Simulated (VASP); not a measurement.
# GaP (P6_3mc) in VASP: further runs

Runs on GaP. Level: PBE. Tasks: single point.

Program: VASP 6.6.1. These are calculated values, not measurements. Logs are shortened: lines on timing, memory, paths and dates and some standing lists are left out, and cuts for length are marked.

**1. The undisturbed crystal**

It takes space group P6_3mc (No. 186, hexagonal). The conventional cell has a = 3.842 Å, b = 3.842 Å, c = 6.333 Å, α = 90.00°, β = 90.00°, γ = 120.00°. Ga (site symmetry 3m) is surrounded by 4 P at 2.36 to 2.37 Å. Around P (site symmetry 3m) lie 4 Ga at 2.36 to 2.37 Å.

Measurements of this composition are mostly on another form, of space group No. 216.

**2. Single point, PBE (one atom moved)**

Contents of INCAR:

```
SYSTEM = GaP
ALGO = Fast
EDIFF = 1E-6
ENCUT = 520
GGA = PE
ISIF = 2
ISMEAR = 0
LASPH = .True.
LCHARG = .False.
LREAL = .False.
LWAVE = .False.
NBANDS = 26
NELM = 100
PREC = Accurate
SIGMA = 0.02
```

Contents of KPOINTS:

```
k-points
0
Gamma
  9 9 4
  0 0 0
```

Contents of POSCAR:

```
GaP
1.0
    3.8417188846      0.0000000000      0.0000000000
   -1.9208594423      3.3270261483      0.0000000000
    0.0000000000      0.0000000000      6.3329327300
Ga P
2 2
Direct
    0.6666666700      0.3333333300      0.5000544900
    0.3333333300      0.6666666700      0.0000544900
    0.6666666700      0.3333333300      0.8739455100
    0.3271598082      0.6815418161      0.3654170758
```

Potentials or basis: VASP PAW PBE potentials, release 64 (Ga_d, P).

Command:

```bash
$ cat potpaw_PBE.64/Ga_d/POTCAR potpaw_PBE.64/P/POTCAR > POTCAR
$ mpirun -np 1 vasp_std > vasp.out
```

OUTCAR:

```text
SYSTEM = GaP
   EDIFF = 1E-6
   ENCUT = 520
   GGA = PE
   ISIF = 2
   ISMEAR = 0
   LASPH = .True.
   LREAL = .False.
   NELM = 100
   PREC = Accurate

 ion  position               nearest neighbor table
   1  0.667  0.333  0.500-   4 2.33   4 2.36   3 2.37   4 2.44
   2  0.333  0.667  0.000-   4 2.31   3 2.36   3 2.36   3 2.36
   3  0.667  0.333  0.874-   2 2.36   2 2.36   2 2.36   1 2.37
   4  0.327  0.682  0.365-   2 2.31   1 2.33   1 2.36   1 2.44

  LATTYP: Found a hexagonal cell.
 ALAT       =     3.8417188846
 C/A-ratio  =     1.6484633364

  Lattice vectors:

 A1 = (   3.8417188846,   0.0000000000,   0.0000000000)
 A2 = (  -1.9208594423,   3.3270261483,   0.0000000000)
 A3 = (   0.0000000000,   0.0000000000,   6.3329327300)

Analysis of symmetry for initial positions (statically):
=====================================================================
 Subroutine PRICEL returns:
 Original cell was already a primitive cell.

 Routine SETGRP: Setting up the symmetry group for a
 hexagonal supercell.

 Subroutine GETGRP returns: Found  1 space group operations
 (whereof  1 operations were pure point group operations)
 out of a pool of 24 trial point group operations.

The static configuration has the point symmetry C_1 .

Analysis of symmetry for dynamics (positions and initial velocities):
=====================================================================
 Subroutine PRICEL returns:
 Original cell was already a primitive cell.

 Routine SETGRP: Setting up the symmetry group for a
 hexagonal supercell.

 Subroutine GETGRP returns: Found  1 space group operations
 (whereof  1 operations were pure point group operations)
 out of a pool of 24 trial point group operations.

The dynamic configuration has the point symmetry C_1 .

 Subroutine INISYM returns: Found  1 space group operations
 (whereof  1 operations are pure point group operations),
 and found     1 'primitive' translations

----------------------------------------------------------------------------------------

                                     Primitive cell

  volume of cell :      80.9444

  direct lattice vectors                    reciprocal lattice vectors
     3.841718885  0.000000000  0.000000000     0.260300150  0.150284361  0.000000000
    -1.920859442  3.327026148  0.000000000     0.000000000  0.300568723  0.000000000
     0.000000000  0.000000000  6.332932730     0.000000000  0.000000000  0.157904725

  length of vectors
     3.841718885  3.841718885  6.332932730     0.300568723  0.300568723  0.157904725

  position of ions in fractional coordinates (direct lattice)
     0.666666670  0.333333330  0.500054490
     0.333333330  0.666666670  0.000054490
     0.666666670  0.333333330  0.873945510
     0.327159808  0.681541816  0.365417076

  ion indices of the primitive-cell ions
   primitive index   ion index
                 1           1
                 2           2
                 3           3
                 4           4

----------------------------------------------------------------------------------------

 KPOINTS: k-points

Automatic generation of k-mesh.
 Grid dimensions read from file:
 generate k-points for:    9    9    4

 Generating k-lattice:

  Cartesian coordinates                     Fractional coordinates (reciprocal lattice)
     0.028922239  0.016698262  0.000000000     0.111111111 -0.000000000  0.000000000
     0.000000000  0.033396525  0.000000000     0.000000000  0.111111111  0.000000000
     0.000000000  0.000000000  0.039476181     0.000000000  0.000000000  0.250000000

  Length of vectors
     0.033396525  0.033396525  0.039476181

  Shift w.r.t. Gamma in fractional coordinates (k-lattice)
     0.000000000  0.000000000  0.000000000

 Subroutine IBZKPT returns following result:
 ===========================================

 Found    163 irreducible k-points:

 Following reciprocal coordinates:
            Coordinates               Weight
  0.000000  0.000000  0.000000      1.000000
  0.111111  0.000000  0.000000      2.000000
  0.000000  0.111111  0.000000      2.000000
 -0.111111  0.111111  0.000000      2.000000
  0.222222  0.000000  0.000000      2.000000
  0.000000  0.222222  0.000000      2.000000
[... 16 lines left out ...]
  0.333333  0.111111  0.000000      2.000000
 -0.111111  0.444444  0.000000      2.000000
 [... further k-points ...]
   k-points           NKPTS =    163   k-points in BZ     NKDIM =    163   number of bands    NBANDS=     26
   number of dos      NEDOS =    301   number of ions     NIONS =      4
   total plane-waves  NPLWV =  43200
   dimension x,y,z NGX =    30 NGY =   30 NGZ =   48
   dimension x,y,z NGXF=    60 NGYF=   60 NGZF=   96
   ions per type =               2   2
   NGX,Y,Z   is equivalent  to a cutoff of  12.98, 12.98, 12.60 a.u.
   NGXF,Y,Z  is equivalent  to a cutoff of  25.96, 25.96, 25.20 a.u.
 SYSTEM =  GaP
   PREC   = accura    normal or accurate (medium, high low for compatibility)
   ISTART =      0    job   : 0-new  1-cont  2-samecut
   ICHARG =      2    charge: 1-file 2-atom 10-const
   ISPIN  =      1    spin polarized calculation?
   LNONCOLLINEAR =      F non collinear calculations
   LSORBIT =      F    spin-orbit coupling
   LASPH  =      T    aspherical Exc in radial PAW
   ENCUT  =  520.0 eV  38.22 Ry    6.18 a.u.   7.14  7.14 11.78*2*pi/ulx,y,z
   NELM   =    100;   NELMIN=  2; NELMDL= -5     # of ELM steps
   EDIFF  = 0.1E-05   stopping-criterion for ELM
   LREAL  =      F    real-space projection
   EDIFFG = 0.1E-04   stopping-criterion for IOM
   NSW    =      0    number of steps for IOM
   IBRION =     -1    ionic relax: 0-MD 1-quasi-New 2-CG
   NFREE  =      0    steps in history (QN), initial steepest desc. (CG)
   ISIF   =      2    stress and relaxation
   ISYM   =      2    0-nonsym 1-usesym 2-fastsym
   POTIM  = 0.5000    time-step for ionic-motion
   TEBEG  =    0.0;   TEEND  =   0.0 temperature during run
   PSTRESS=    0.0 pullay stress
   NELECT =      36.0000    total number of electrons
   NUPDOWN=      -1.0000    fix difference up-down
   EMIN   =  10.00;   EMAX   =-10.00  energy-range for DOS
   EFERMI =   0.00;   METHOD = LEGACY
   ISMEAR =     0;   SIGMA  =   0.02  broadening in eV -4-tet -1-fermi 0-gaus
   EFERMI_NEDOS =   21; number of points for ismear=-14 and -15
   IALGO  =     68    algorithm
   IMIX   =      4    mixing-type and parameters
     AMIX     =   0.40;   BMIX     =  1.00
     AMIX_MAG =   1.60;   BMIX_MAG =  1.00
  volume/ion in A,a.u.               =      20.24       136.56
  Fermi-wavevector in a.u.,A,eV,Ry     =   1.249626  2.361451 21.246389  1.561566
  Thomas-Fermi vector in A             =   2.383658
   LORBIT       =      0    0 simple, 1 ext, 2 COOP (PROOUT), +10 PAW based schemes
   GGA     = PE    functional components
   LHFCALC =     F    Hartree Fock is set to
   AEXX    =    0.0000 exact exchange contribution
   IVDW    =     0    specifies the selected vdW correction
   LEPSILON=     F    determine dielectric tensor
   LRPA    =     F    only Hartree local field effects (RPA)
 non-spin polarized calculation
 RMM-DIIS sequential band-by-band and
 Gauss-broadening in eV      SIGMA  =   0.02
  energy-cutoff  :      520.00
  volume of cell :       80.94
 maximum number of plane-waves:      2208
 NGX is ok and might be reduce to    30
   NGX = 15   NGY = 15   NGZ = 23

 number of electron      35.9999990 magnetization

 Free energy of the ion-electron system (eV)
  ---------------------------------------------------
  ext. energy  EPLUGINS =         0.00000000
  ---------------------------------------------------
  free energy    TOTEN  =       -18.15712879 eV

  energy without entropy =      -18.15712879  energy(sigma->0) =      -18.15712879

 E-fermi :   5.0091     XC(G=0):  -9.8306

 val. band max:        4.8712028827   @ k =   0.0000   0.0000   0.0000
 cond. band min:       6.1841236558   @ k =   0.0000   0.0000   0.0000
 fundamental gap:      1.3129207731
 Fermi energy:         5.0090599191

 k-point     1 :       0.0000    0.0000    0.0000
  band No.  band energies     occupation
      1     -10.0063      2.00000
      2      -9.9213      2.00000
      3      -9.9183      2.00000
      4      -9.9022      2.00000
      5      -9.8769      2.00000
      6      -9.8663      2.00000
[... 18 lines left out ...]
     25      10.4843      0.00000
     26      12.6764      0.00000

 k-point     2 :       0.1111    0.0000    0.0000
  band No.  band energies     occupation
      1     -10.0081      2.00000
      2      -9.9306      2.00000
      3      -9.9150      2.00000
      4      -9.8980      2.00000
      5      -9.8751      2.00000
      6      -9.8636      2.00000
[... 18 lines left out ...]
     25      10.8097      0.00000
     26      11.7796      0.00000

 k-point     3 :       0.0000    0.1111    0.0000
  band No.  band energies     occupation
      1     -10.0081      2.00000
      2      -9.9315      2.00000
      3      -9.9144      2.00000
      4      -9.8979      2.00000
      5      -9.8760      2.00000
      6      -9.8623      2.00000
[... 18 lines left out ...]
     25      10.7452      0.00000
     26      11.7459      0.00000

 k-point     4 :      -0.1111    0.1111    0.0000
  band No.  band energies     occupation
      1     -10.0082      2.00000
      2      -9.9279      2.00000
      3      -9.9171      2.00000
      4      -9.8983      2.00000
      5      -9.8731      2.00000
      6      -9.8667      2.00000
[... 18 lines left out ...]
     25      10.9445      0.00000
     26      11.7761      0.00000
[... 496 lines left out ...]
      1     -10.0188      2.00000
      2      -9.9677      2.00000
      3      -9.9016      2.00000
      4      -9.8909      2.00000
      5      -9.8592      2.00000
      6      -9.8539      2.00000
[... 18 lines left out ...]
     25      11.3892      0.00000
     26      12.5350      0.00000

 k-point    23 :       0.3333    0.1111    0.0000
  band No.  band energies     occupation
      1     -10.0256      2.00000
      2      -9.9900      2.00000
      3      -9.8967      2.00000
      4      -9.8861      2.00000
      5      -9.8526      2.00000
      6      -9.8458      2.00000
[... 18 lines left out ...]
     25      12.4971      0.00000
     26      13.2250      0.00000

 k-point    24 :      -0.1111    0.4444    0.0000
  band No.  band energies     occupation
      1     -10.0252      2.00000
      2      -9.9908      2.00000
      3      -9.8960      2.00000
      4      -9.8858      2.00000
      5      -9.8530      2.00000
      6      -9.8457      2.00000
[... 18 lines left out ...]
     25      12.4850      0.00000
     26      12.9957      0.00000

 [... further k-points ...]
[... 5 lines left out ...]
  --------------------------------------------------------------------------------------
  -------------------------------------------------------------------------------------
  Total        0.7565661      1.4301258      1.7999094      0.3319239      0.2612398     -0.2391371
  in kB       14.9751358     28.3072802     35.6266146      6.5699559      5.1708664     -4.7333753
  external PRESSURE =      26.3030102 kB  Pullay stress =       0.0000000 kB

 VOLUME and BASIS-vectors are now :
 -----------------------------------------------------------------------------
  energy-cutoff  :      520.00
  volume of cell :       80.94
      direct lattice vectors                 reciprocal lattice vectors
     3.841718885  0.000000000  0.000000000     0.260300150  0.150284361  0.000000000
    -1.920859442  3.327026148  0.000000000     0.000000000  0.300568723  0.000000000
     0.000000000  0.000000000  6.332932730     0.000000000  0.000000000  0.157904725

 POSITION                                       TOTAL-FORCE (eV/Angst)
 -----------------------------------------------------------------------------------
      1.92086      1.10901      3.16681        -0.392662      0.423161     -0.180703
     -0.00000      2.21802      0.00035        -0.024956      0.024896     -0.352552
      1.92086      1.10901      5.53464        -0.005418      0.005721     -0.145674
     -0.05229      2.26751      2.31416         0.423035     -0.453778      0.678929
 -----------------------------------------------------------------------------------
    total drift:                               -0.000312      0.000231     -0.000517

  FREE ENERGIE OF THE ION-ELECTRON SYSTEM (eV)
  ---------------------------------------------------
  free  energy   TOTEN  =       -18.1571287869 eV

  energy  without entropy=      -18.1571287869  energy(sigma->0) =      -18.15712879
```

It took 8.6 min on 1 thread of AMD EPYC 7R43 (Zen 3), shared host; peak memory 0.36 GiB.

Results:

| Item | Value |
| --- | --- |
| Free energy | -18.1571 eV |
| Pressure | 2.6 GPa |
| Largest force | 0.920 eV/Å |
| Band gap on the k mesh | 1.31 eV, direct |

Forces in eV/Å, atoms in the order of the input:
```
Ga  -0.393  0.423 -0.181
Ga  -0.025  0.025 -0.353
P   -0.005  0.006 -0.146
P    0.423 -0.454  0.679
```

Caveat: an odd mesh through Γ misses points on the zone boundary, where band edges often lie.

**3. Single point, PBE (one atom moved)**

Contents of INCAR:

```
PREC     = Accurate       # precision mode
ENCUT    = 520            # plane-wave cutoff, eV
EDIFF    = 1E-6           # SCF threshold, eV
ISMEAR   = 0              # smearing method
SIGMA    = 0.02           # smearing width, eV
LREAL    = False          # projectors in reciprocal space
LASPH    = True           # aspherical terms in the spheres
NELM     = 60             # most SCF steps
ALGO     = Normal         # electronic algorithm
ISIF     = 2              # what is computed and relaxed
LWAVE    = False          # write WAVECAR
LCHARG   = False          # write CHGCAR
GGA      = PE             # functional
NBANDS   = 26             # bands
```

Contents of KPOINTS:

```
Automatic mesh
0
Gamma
  9 9 4
```

Contents of POSCAR:

```
GaP
1.0
    3.8417188846      0.0000000000      0.0000000000
   -1.9208594423      3.3270261483      0.0000000000
    0.0000000000      0.0000000000      6.3329327300
Ga P
2 2
Direct
    0.6675595636      0.3367538021      0.5069107132
    0.3333333300      0.6666666700      0.0000544900
    0.6666666700      0.3333333300      0.8739455100
    0.3333333300      0.6666666700      0.3739455100
```

Potentials or basis: VASP PAW PBE potentials, release 64 (Ga_d, P).

Command:

```bash
$ cat potpaw_PBE.64/Ga_d/POTCAR potpaw_PBE.64/P/POTCAR > POTCAR
$ mpirun -np 1 vasp_std > vasp.out
```

Wall time 6.9 min (1 thread of AMD EPYC 7R43 (Zen 3), shared host); peak memory 0.36 GiB.

The run converged. Its results:

```
Free energy            : -18.1868 eV
Pressure               : 2.5 GPa
Largest force          : 0.559 eV/Å
Band gap on the k mesh : 1.35 eV, direct
```

Forces in eV/Å, atoms in the order of the input:
```
Ga   0.029 -0.100 -0.549
Ga   0.001 -0.004  0.091
P   -0.002  0.006  0.284
P   -0.028  0.098  0.174
```

Stress tensor (GPa, compression positive):
```
 2.22 -0.04  0.03
-0.04  1.97 -0.12
 0.03 -0.12  3.27
```

Levels at points of the mesh, in eV from the valence-band top:
```
           k point  band 14  band 15  band 16  band 17  band 18  band 19  band 20  band 21  band 22  band 23
(0.00, 0.00, 0.00)    -1.31    -1.28    -0.32    -0.03     0.00     1.35     1.78     3.57     3.60     4.02
(0.00, 0.00, 0.50)    -4.07    -0.84    -0.84    -0.67    -0.62     2.03     2.23     4.30     4.31     4.41
```

Caveat: an odd mesh through Γ misses points on the zone boundary, where band edges often lie.

**4. Single point, PBE (strained and moved within a subgroup)**

Contents of INCAR:

```
SYSTEM = GaP
PREC = Accurate ; ENCUT = 520
EDIFF = 1E-6 ; ISMEAR = 0
SIGMA = 0.02 ; LREAL = .False.
LASPH = .True. ; NELM = 80
ALGO = Normal ; ISIF = 2
LWAVE = .False. ; LCHARG = .False.
GGA = PE ; NBANDS = 26
```

Contents of KPOINTS:

```
regular mesh
0
Gamma
  9 9 4
  0 0 0
```

Contents of POSCAR:

```
GaP
1.0
    3.8548191460      0.0000000000      0.0000000000
   -1.9274095730      3.3383713075      0.0000000000
    0.0000000000      0.0000000000      5.7845640849
Ga P
2 2
Direct
    0.6666666700      0.3333333300      0.4763687813
    0.3333333300      0.6666666700     -0.0236312187
    0.6666666700      0.3333333300      0.8976312187
    0.3333333300      0.6666666700      0.3976312187
```

Command:

```bash
$ cat potpaw_PBE.64/Ga_d/POTCAR potpaw_PBE.64/P/POTCAR > POTCAR
$ mpirun -np 1 vasp_std > vasp.out
```

Run time: 91 s. Hardware: 1 thread of AMD EPYC 7R43 (Zen 3), shared host; peak memory 0.18 GiB.

Results (log left out):

```yaml
Free_energy: -17.4401 eV
Pressure: 11.0 GPa
Largest_force: 1.329 eV/Å
Band_gap_on_the_k_mesh: none (metal or under the smearing width)
```

Forces on the atoms (eV/Å):
```
Ga   0.000  0.000  1.329
Ga   0.000  0.000  1.329
P    0.000  0.000 -1.329
P    0.000  0.000 -1.329
```

Stress tensor (GPa, compression positive):
```
10.51  0.00  0.00
 0.00 10.51  0.00
 0.00  0.00 11.90
```

Levels at points of the mesh, in eV from the Fermi level:
```tsv
k point	band 14	band 15	band 16	band 17	band 18	band 19	band 20	band 21	band 22	band 23
(0.00, 0.00, 0.00)	-2.44	-2.44	-0.89	-0.89	-0.46	0.27	2.07	2.73	2.73	4.62
(0.00, 0.00, 0.50)	-3.61	-1.76	-1.76	-1.76	-1.76	0.75	0.75	3.46	3.46	3.46
```

Caveat: forces of over 1 eV/Å show positions far from the minimum, so gaps and moduli don't describe the material at rest.
